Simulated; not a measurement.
# How much do the gradients of KTaF6 depend on the method?

Cell: a computed structure from the Materials Project (it need not be an observed phase), atoms as given.

Space group P-4c2 (No. 116); a = 5.2320, c = 9.6523 Å.

```csv
site,Wyckoff,site symmetry,x,y,z
K,2c,-4..,0.0000,0.0000,0.0000
Ta,2b,2.22,0.5000,0.5000,0.2500
F5,4e,..2,0.2405,0.2405,0.2500
F9,8j,1,0.3154,0.6823,0.1109
```

One atom of each set is listed.

First run. The numbers come from a DFT calculation (PBE, plane waves and PAW, scalar-relativistic, 420 eV cutoff, Γ-centred 4×4×2 k-points, Fermi–Dirac smearing 0.02 eV).

| site | V_zz (10²¹ V/m²) | η |
| --- | --- | --- |
| K | 0.65 | 0.00 |
| Ta | -3.59 | 0.73 |
| F5 | 4.05 | 0.29 |
| F9 | 4.32 | 0.13 |

Second run. The same atoms and settings, except that the functional is r2SCAN and the cutoff is 500 eV.

Problem. What does the second run give?

Solution. 

```
site   V_zz     η  change of V_zz
   K   0.72  0.00           +0.07
  Ta  -3.53  0.86           +0.06
  F5   4.24  0.27           +0.19
  F9   4.45  0.13           +0.13
```

The largest change of V_zz is on F5, from 4.05 to 4.24. In per cent, |V_zz| changes by +11 on K, -2 on Ta, +3 to +5 on F (all sites that start above 0.5).

Without spin–orbit coupling the gradients at and beside Ta can be off by some per cent, at some sites by more. With these PAW files V_zz is typically within 2 to 3 % of all-electron values, but misses above 10 % occur on Ta.

Time and hardware: of two timed runs behind this (inputs of 16 atoms), the shorter took 24 s of wall time and the longer 46 s, on one thread of Arm Neoverse V2. Launch command: `dft run input.yaml --threads 1 --pin off --max-ram 2560MiB --backend cpu --events-out ev --progress --plain --runs-dir out`. The hosts were shared, and the program was a development build.
